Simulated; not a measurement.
InCo3N:

```
In Co N
1.0
     3.82710    0.00000    0.00000
     0.00000    3.82710    0.00000
     0.00000    0.00000    3.82710
In Co N
1 3 1
Direct
  0.00000 0.00000 0.00000
  0.00000 0.50000 0.50000
  0.50000 0.00000 0.50000
  0.50000 0.50000 0.00000
  0.50000 0.50000 0.50000
```

The cell comes from a database or a generator and needn't be the stable form of this composition.

| Item | Value |
| --- | --- |
| Program | unnamed code |
| Task | single point |
| Functional | PBE |
| Potentials or basis | built-in PAW |
| Cutoff | 420 eV (not typed: the program's choice for these potentials) |
| k mesh | 7 × 7 × 7 |
| Occupations | fermi-dirac, width 0.05 eV |
| Spin | collinear spin, ferromagnetic start |
| Starting moments | [0.0, 2.0, 2.0, 2.0, 0.0] μB |

On this cell: pressure 3.4 GPa; largest force zero by symmetry; net moment 2.80 μB per cell; site moments In -0.03; Co +0.89; N +0.11 μB; band gap on the k mesh none (metal or under the smearing width).

The same run follows on a disturbed copy (atoms moved at random, drawn with an rms of 0.05 Å):

```
CELL_PARAMETERS angstrom
3.82710 0.00000 0.00000
0.00000 3.82710 0.00000
0.00000 0.00000 3.82710
ATOMIC_POSITIONS crystal
In 0.99711 0.00322 0.98773
Co 0.00067 0.49975 0.49315
Co 0.50662 0.99060 0.51145
Co 0.48579 0.49292 0.99150
N 0.49275 0.50934 0.50497
```

Problem. What changes?

Solution. The energy (extrapolated to zero smearing) moves by +17.1 meV/atom; pressure 4.4 GPa; largest force 0.998 eV/Å; net moment 2.77 μB per cell; site moments In -0.03; Co +0.88, +0.86, +0.87; N +0.10 μB; band gap on the k mesh none (metal or under the smearing width).

Forces in eV/Å, atoms in the order of the input:
```
In  -0.046 -0.168  0.528
Co  -0.347 -0.002 -0.074
Co  -0.223  0.760 -0.545
Co   0.311  0.170  0.662
N    0.305 -0.760 -0.571
```

Stress tensor (GPa, compression positive):
```
 4.09  0.20  0.25
 0.20  4.81 -0.04
 0.25 -0.04  4.27
```

Of two timed runs behind this (PBE single point; inputs of 5 atoms), the shorter took 4.5 s of wall time and the longer 71 s, on 2 threads of Arm Neoverse V2. Launch command: `dft run input.yaml --threads 2 --pin off --max-ram 5120MiB --backend cpu --events-out ev --progress --plain --runs-dir out`. The hosts were shared, and the program was a development build.
